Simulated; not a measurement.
The cell is a 17-atom cell of K2La2Ti3O10 (I4/mmm) from a materials database; cell and atoms were relaxed with r2SCAN. Space group I4/mmm (No. 139), tetragonal; conventional cell a = 3.881 Å, c = 29.707 Å, 13.16 Å³ an atom. K is surrounded by 9 O at 2.75–3.08 Å; La is surrounded by 12 O at 2.55–2.88 Å; Ti is surrounded by 6 O at 1.74–2.27 Å; Ti is surrounded by 6 O at 1.91–1.94 Å; O is surrounded by 1 Ti at 1.74 Å and 5 K at 2.75–2.76 Å; O is surrounded by 2 Ti at 1.98 Å and 2 La at 2.55 Å and 2 K at 3.08 Å; O is surrounded by 2 Ti at 1.91–2.27 Å and 4 La at 2.75 Å; O is surrounded by 2 Ti at 1.94 Å and 4 La at 2.88 Å.

```xyz
17
Lattice="-1.9407 1.9407 14.8535 1.9407 -1.9407 14.8535 1.9407 1.9407 -14.8535" Properties=species:S:1:pos:R:3 pbc="T T T"
K     0.0000    0.0000    8.6798
K     0.0000    0.0000   21.0271
La    0.0000    0.0000   12.7199
La    0.0000    0.0000   16.9871
Ti    0.0000    0.0000    4.1845
Ti    0.0000    0.0000   25.5225
Ti    0.0000    0.0000    0.0000
O     0.0000    0.0000   23.7814
O     0.0000    0.0000    5.9256
O     1.9407    0.0000   11.0661
O     0.0000    1.9407   11.0661
O     0.0000    1.9407    3.7873
O     1.9407    0.0000    3.7873
O     0.0000    0.0000   27.7922
O     1.9407    0.0000    0.0000
O     0.0000    1.9407    0.0000
O     0.0000    0.0000    1.9148
```

3 runs of the program on this cell differ in the functional (and in the settings that go with it). Levels are in eV from each run's valence top; v1 is the last filled band, c1 the first empty one.

Run A, mean stress 0.0 GPa (compression positive):
```tsv
point	v5	v3	v1	c1	c2	c3
X	-0.26	-0.10	0.00	4.60	4.61	4.68
P	-0.26	-0.10	-0.01	4.60	4.60	4.69
N	-1.03	-0.49	-0.05	3.66	4.30	4.31
M	-0.52	-0.23	-0.16	2.51	2.92	2.92
```

Run B, mean stress -1.6 GPa (compression positive):
```tsv
point	v5	v3	v1	c1	c2	c3
X	-0.25	-0.13	0.00	6.75	6.78	6.87
P	-0.25	-0.13	-0.01	6.77	6.77	6.90
N	-1.11	-0.59	-0.07	5.60	6.48	6.51
M	-0.52	-0.30	-0.17	4.32	4.90	4.91
```

Run C, mean stress -1.6 GPa (compression positive):
```tsv
point	v5	v3	v1	c1	c2	c3
X	-0.25	-0.13	0.00	5.98	6.01	6.09
P	-0.25	-0.13	-0.01	5.99	5.99	6.13
N	-1.10	-0.59	-0.07	4.84	5.71	5.73
M	-0.53	-0.30	-0.18	3.58	4.14	4.16
```

Question: Match the runs to r2SCAN, HSE06, PBE0.

Answer: A is r2SCAN, B is PBE0, C is HSE06. In order of the gap: r2SCAN 2.51, HSE06 3.58, PBE0 4.32 eV. The stress vanishes for r2SCAN, which relaxed the cell.

Calculated for a static, non-magnetic cell.

The runs are scalar-relativistic, without spin-orbit coupling.

The stress of a hybrid is loosely converged in these runs.

Wall time of the runs with 17 atoms in the input: r2SCAN single point, 30 s; PBE band structure, 32 s; PBE relaxation, 45 s; r2SCAN relaxation, 73 s; HSE06 single point, 14 min; PBE0 single point, 15 min. They ran on one NVIDIA H100 GPU, with 2 threads of AMD EPYC 7R13 (Zen 3). Each time covers all that its run computed. The hosts were shared with other jobs. The program was a development build.
